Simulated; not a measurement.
**All-electron card of NaHF₂**

```
Na H F
1.0
     1.72845    0.99792    4.63887
    -1.72845    0.99792    4.63887
     0.00000   -1.99584    4.63887
Na H F
1 1 2
Direct
  0.00000 0.00000 0.00000
  0.50000 0.50000 0.50000
  0.41000 0.41000 0.41000
  0.59000 0.59000 0.59000
```

Atom numbers follow the list: Na1, H2, F3, F4.

The geometry is COD entry 1010284, unchecked; take it as a test cell. It is an old determination, and later ones may differ.

Levels of theory: DFT, PBE, all-electron LAPW, scalar-relativistic; DFT, PBE, PAW with the program's default frozen-core files, scalar-relativistic.

For LAPW: a Γ-centred 8×8×8 k mesh, Fermi–Dirac smearing of 0.03 eV, basis error target 0.5 meV/atom, no spin polarisation. PAW takes a cutoff of 420 eV at this cell. The runs share mesh, smearing and spin set-up. Values come from LAPW unless marked.

```json
{
  "Pressure at this cell": "-2.38 GPa",
  "Band gap": "6.68 eV, indirect from T (0.5, 0.5, 0.5) to Γ",
  "Largest force": "0.04561 Ha/bohr on F3",
  "Smallest direct gap on the path": "6.95 eV",
  "Volume per atom": "12.00 Å³"
}
```

(1) Give the computed value. Bader charges (from the PAW run).

(2) Stress xx, yy, zz (compression positive): what does the calculation give?

(3) Predict this quantity. Löwdin charges (with 0.07 e of the cell spilling out of the atomic basis, so their sizes and signs hang on that basis).

Answers

(1) Na1 +0.89, H2 +0.67, F3 -0.78 e.

(2) 3.21, 3.21, -13.55 GPa.

(3) Na1 0.80, H2 0.42, F3 -0.57 e.

Timing: of two timed runs behind this (inputs of 4 atoms), the shorter needed 25 s of wall time and the longer 50 s, on one thread (processor not recorded). The program was a development build.
